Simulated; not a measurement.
InGaAs$_{2}$ with P: from mixing energies to a miscibility estimate

The calculation used DFT PBEsol, scalar-relativistic, plane waves, PAW. Settings: 420 eV cutoff, 6×6×6 k-mesh, Gaussian smearing of 0.10 eV, no spin polarisation.

The relaxed crystal:

```xyz
8
Lattice="4.1441 -4.1441 0.0000 4.1441 4.1441 0.0000 0.0000 0.0000 5.9040" Properties=species:S:1:pos:R:3 pbc="T T T"
In    0.0000    0.0000    2.9520
In    4.1441    0.0000    2.9520
Ga    2.0721    2.0721    0.0000
Ga    2.0721   -2.0721    0.0000
As    2.0721    0.0000    4.5444
As    6.2162    0.0000    4.5444
As    4.1441   -2.0721    1.3596
As    4.1441    2.0721    1.3596
```

P takes some of the 4 As sites (atoms counted from 1 above); cell and atoms relax within the symmetry of each ordered start. Mixing energies are taken at zero smearing, per mixed site, over the two end members in this structure (P-4m2 (115); 25.35 and 22.64 Å³/atom), which needn't be the usual structure of either.

The lowest cell of each fraction:

```
 x(P) sites with P  ΔH (meV/site)
0.250             6           10.0
0.500           6 8           13.5
0.750         6 7 8           10.4
```

Q: Read these as a regular solution, ΔH = Ω x(1 − x). What Ω does each fraction give, and does one Ω describe them?

A:
| x(P) | x(1 − x) | Ω (meV) | ideal entropy (k_B/site) |
| --- | --- | --- | --- |
| 0.250 | 0.1875 | 53 | 0.562 |
| 0.500 | 0.2500 | 54 | 0.693 |
| 0.750 | 0.1875 | 55 | 0.562 |

A least-squares fit gives Ω = 54 meV. The values lie close, so the parabola is a fair summary.

Q: What does that say about mixing at finite temperature?

A: Ω > 0 means a miscibility gap at low temperature. With ideal entropy the free energy Ωx(1 − x) + k_BT[x ln x + (1 − x) ln(1 − x)] loses its double well at T_c = Ω/2k_B = 310 K. At 1000 K the spinodal, x(1 − x) = k_BT/2Ω, has no solution, so the solution is stable at all fractions. The end members differ by 3.7 % in mean lattice spacing, so strain energy is a likely large part of Ω. The estimate takes small ordered cells for a random alloy and leaves out vibrations, short-range order, melting and other structures, so it gives a scale, not a phase diagram.

2 further runs of this set didn't finish or converge.

Cost: 6 runs of about 31 core-minutes in all, on Arm Neoverse V1 (shared hosts).